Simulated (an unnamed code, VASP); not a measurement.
## Two plane-wave programs on LaH3

```
CELL_PARAMETERS angstrom
0.00000 2.78648 2.78648
2.78648 0.00000 2.78648
2.78648 2.78648 0.00000
ATOMIC_POSITIONS crystal
La 0.00000 0.00000 0.00000
H 0.50000 0.50000 0.50000
H 0.75000 0.75000 0.75000
H 0.25000 0.25000 0.25000
```

Alike in both runs: task single point; functional PBE; k mesh 6 × 6 × 6; occupations gaussian, width 0.1 eV; no spin polarisation.

|  | VASP | unnamed code |
| --- | --- | --- |
| version | VASP 6.6.1 | unnamed code |
| potentials or method | VASP PAW PBE potentials, release 64 (La, H) | scalar-relativistic, plane waves, PAW |
| plane-wave cutoff (eV) | 520 | 420 |
| valence electrons in the cell | 14 | 14 |

VASP gave:

| Quantity | Value |
| --- | --- |
| gap on the k mesh at the Fermi level (eV) | none |
| pressure (GPa) | -0.4 |

Estimate the unnamed code's values.

gap on the k mesh at the Fermi level (eV): none; pressure (GPa): -0.2.

A gap of «none» marks a metal or a gap that the smearing closes.

The runs have no spin-orbit coupling, so splittings on La are missing.

Run times:

- unnamed code: 0.68 s of wall time on 1 thread of an Arm Neoverse V2, started by `dft run input.yaml --threads 1 --pin off --max-ram 2048MiB --backend cpu --events-out ev --progress --plain --runs-dir out`.

Each time is that of a single run on a host shared with other jobs, which can slow it. A run may also have computed things that aren't shown. The unnamed code was a development build. These times show the scale of the cost.
